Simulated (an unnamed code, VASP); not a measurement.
Given: the input of a run of VASP 6.6.1 on HgSe.

INCAR

```
SYSTEM = HgSe
ALGO = Normal
EDIFF = 1E-7
ENCUT = 520
GGA = PS
ISIF = 2
ISMEAR = -1
LASPH = .True.
LCHARG = .False.
LREAL = .False.
LWAVE = .False.
NBANDS = 16
NELM = 60
PREC = Accurate
SIGMA = 0.05
```

Contents of KPOINTS:

```
k-points
0
Gamma
  8 8 8
  0 0 0
```

The input POSCAR:

```
HgSe
1.0
    0.0000000000      3.0986033673      3.0986033673
    3.0986033673      0.0000000000      3.0986033673
    3.0986033673      3.0986033673      0.0000000000
Hg Se
1 1
Direct
    0.0000000000      0.0000000000      0.0000000000
    0.7500000000      0.7500000000      0.7500000000
```

Potentials or basis: VASP PAW PBE potentials, release 64 (Hg, Se).

Command:

```bash
$ cat potpaw_PBE.64/Hg/POTCAR potpaw_PBE.64/Se/POTCAR > POTCAR
$ mpirun -np 1 vasp_std > vasp.out
```

Question: Set up the same calculation for the unnamed code. Potentials there: unnamed-code PAW.

Answer: As run (the cutoff follows the program's own potentials):

File input.yaml:

```yaml
crystal:
  lattice:
    - [0.0, 3.0986033673, 3.0986033673]
    - [3.0986033673, 0.0, 3.0986033673]
    - [3.0986033673, 3.0986033673, 0.0]
  atoms:
    - { symbol: Hg, position: [0.0, 0.0, 0.0] }
    - { symbol: Se, position: [0.75, 0.75, 0.75] }
hamiltonian:
  xc: pbesol
  pseudopotentials: { kind: paw }
kpoints:
  mp_grid: { grid: [8, 8, 8] }
scf:
  occupations: { method: fermi_dirac, width: 0.05 }
output:
  forces: true
  stress: true
  eigenvalues: true
```

Potentials or basis: unnamed-code PAW.

Run with:

```console
$ dft run input.yaml --threads 1 --pin off --max-ram 3584MiB --backend cpu --events-out ev --progress --plain --runs-dir out
```

Both were run:

|  | VASP | unnamed code | unnamed code less VASP |
| --- | --- | --- | --- |
| gap on the k mesh at the Fermi level (eV) | none | none | - |
| pressure (GPa) | -1.2 | -1.5 | -0.24 |

A gap of «none» marks a metal or a gap that the smearing closes. With one functional, cell and mesh, what is left measures potentials, basis and numerics. The two sets of potentials don't hold the same shells in valence.

Caveats: the PAW data sets were made with another functional, which shifts forces and pressure a little (VASP); the PAW data sets come from PBE, with cores solved anew for the run's functional, which leaves a small shift of forces and pressure (unnamed code). The runs have no spin-orbit coupling, so splittings on Hg are missing.

Run times:

- unnamed code: 2.3 s of wall time on 1 thread of an Intel Xeon at 2.3 GHz, started by `dft run input.yaml --threads 1 --pin off --max-ram 3584MiB --backend cpu --events-out ev --progress --plain --runs-dir out`.

Each run was timed once on a host shared with other jobs, which can slow it. A time includes anything else that the run computed. The unnamed code was a development build.
